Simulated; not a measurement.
Working through the levels without and with spin-orbit coupling of GaSe, space group R3m

Program: the DFT code, driven from Python.

Run as a notebook:

**Cell 1**
```python
import dft
```

**Cell 2**
```python
lattice = dft.Lattice.of(
    [1.88709, 1.089512, 8.704699],
    [-1.88709, 1.089512, 8.704699],
    [0.0, -2.179024, 8.704699],
)
sites = [
    ("Ga", [0.953187, 0.953187, 0.953187]),
    ("Ga", [0.04646, 0.04646, 0.04646]),
    ("Se", [0.242328, 0.242328, 0.242328]),
    ("Se", [0.424025, 0.424025, 0.424025]),
]
system = dft.Crystal(lattice=lattice)
for symbol, position in sites:
    system = system.atom(symbol, position)
```

**Cell 3**
```python
system.resolved().sites[-1]
```
Output:
```text
Site(symbol='Se', position=(0.424025, 0.424025, 0.424025), moment=None, axis=None, held=None, saved=None)
```

**Cell 4**
```python
calculation = system.calculation()
calculation = calculation.functional("lda").kpoints(6, 6, 6)
calculation = calculation.occupations("fermi_dirac", width=0.05)
calculation = calculation.band_table()
for label, variant in (("scalar-relativistic", calculation), ("spin-orbit", calculation.spin(soc=True))):
    rep = variant.run(threads=1).report
    zero = rep["band_edges_ev"][0] if rep.get("band_edges_ev") else rep["fermi_energy_ev"]
    near = [round(e - zero, 3) for e in rep["eigenvalues_ev"][0] if abs(e - zero) < 4]
    print(label)
    print("  band edges (eV):", [round(e, 3) for e in rep.get("band_edges_ev") or []] or "none reported")
    print("  levels at k =", rep["kpoints_frac"][0], "within 4 eV of the zero:", near)
```
Output:
```text
DeckWarning: basis.ecutwfc = 420 eV, auto-derived from the records' recommended cutoffs: set by Ga (normal level)
scalar-relativistic
  band edges (eV): none reported
  levels at k = [0.0, 0.0, 0.0] within 4 eV of the zero: [-1.583, -1.583, -1.527, -1.473, -1.473, 1.181, 1.811, 3.702, 3.702]
spin-orbit
  band edges (eV): none reported
  levels at k = [0.0, 0.0, 0.0] within 4 eV of the zero: [-1.762, -1.762, -1.744, -1.744, -1.455, -1.455, -1.419, -1.419, -1.34, -1.34, 1.17, 1.17, 1.796, 1.796, 3.61, 3.61, 3.764, 3.764]
```

Caveats:
- The computed bands are complete only to about 5.1 eV above the Fermi level.
- This cell is a computed structure, which may not be the phase found in nature.
- Levels are Kohn-Sham eigenvalues on this mesh.
- Warnings are shown shortened and without file and line.
- With spin-orbit coupling each level holds one electron and, with inversion or at time-reversal points, comes in pairs; a window in energy can cut a split set.
- Timing: 85 s on 1 thread of Arm Neoverse V1 (shared host), peak memory 0.87 GiB.
